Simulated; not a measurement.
Sb:

```
CELL_PARAMETERS angstrom
3.12240 0.00000 0.00000
0.00000 4.34752 0.00000
-0.03891 0.00000 4.40585
ATOMIC_POSITIONS crystal
Sb 0.01139 0.25000 0.24117
Sb 0.98861 0.75000 0.75883
```

This isn't the form of Sb at room conditions, which is rhombohedral.

| Item | Value |
| --- | --- |
| Program | unnamed code |
| Task | relaxation of cell and atoms |
| Functional | HF |
| Potentials or basis | built-in PAW |
| Cutoff | 420 eV (not typed: the program's choice for these potentials) |
| k mesh | 5 × 3 × 3 |
| Occupations | fermi-dirac, width 0.05 eV |
| Spin | no spin polarisation |

At the start: volume 29.90 Å³/atom.

Question: How do energy, volume and symmetry change on relaxing?

Answer: It ends after 24 steps and the volume is 45.58 Å³/atom (+52.4 %); space group Pmma (No. 51, to 0.05 Å).

Step by step:
| step | energy change (eV) | largest force (eV/Å) | volume (Å³) |
| --- | --- | --- | --- |
| 1 | 0.0000 | 0.9702 | 59.81 |
| 2 | -0.3531 | 0.3641 | 63.91 |
| 3 | -0.3935 | 1.0094 | 67.84 |
| 4 | -0.4948 | 0.1489 | 69.64 |
| 5 | -0.5165 | 0.0140 | 71.77 |
| 6 | -0.5190 | 0.0213 | 72.60 |
| 7 | -0.5194 | 0.0013 | 72.37 |
| 8 | -0.5194 | 0.0016 | 72.33 |
| 9 | -0.5322 | 0.0034 | 72.33 |
| 10 | -0.5380 | 0.0262 | 73.42 |
| 11 | -0.5788 | 0.4499 | 76.02 |
| 12 | -0.6034 | 0.0959 | 78.41 |
| 13 | -0.6107 | 0.0118 | 80.91 |
| 14 | -0.6123 | 0.0343 | 81.85 |
| 15 | -0.6123 | 0.0017 | 82.59 |
| 16 | -0.6124 | 0.0003 | 82.36 |
| 17 | -0.6186 | 0.0022 | 82.36 |
| 18 | -0.6213 | 0.0009 | 83.90 |
| 19 | -0.6242 | 0.0260 | 87.00 |
| 20 | -0.6250 | 0.0025 | 88.01 |
| 21 | -0.6252 | 0.0486 | 90.86 |
| 22 | -0.6252 | 0.0142 | 91.03 |
| 23 | -0.6252 | 0.0005 | 91.16 |
| 24 | -0.6272 | 0.0015 | 91.16 |

Final structure:
```xyz
2
Lattice="3.2771 0.0000 0.0032 0.0000 4.1802 0.0000 -0.0364 0.0000 6.6545" Properties=species:S:1:pos:R:3 pbc="T T T"
Sb   -0.0009    1.0450    0.9601
Sb    3.2417    3.1351    5.6976
```

Caveat: the k mesh is coarse (spacing up to 0.48 Å⁻¹), so the values aren't converged, least of all with exact exchange; the volume moved by over 15 %; the plane-wave basis is chosen anew once the cell has moved, so the energies of steps on either side of that aren't comparable; the PAW data sets come from PBE, with cores solved anew for the run's functional, which leaves a small shift of forces and pressure.

Time and hardware: a run of the HF cell relaxation behind this (2 atoms in its input) took 18 min of wall time on 2 threads of Intel Xeon Platinum 8375C (Ice Lake), with a peak memory of 1.3 GiB. The command was `dft run input.yaml --threads 2 --pin off --max-ram 5632MiB --backend cpu --events-out ev --progress --plain --runs-dir out`. The host was shared, so the time is rough. The program was a development build.
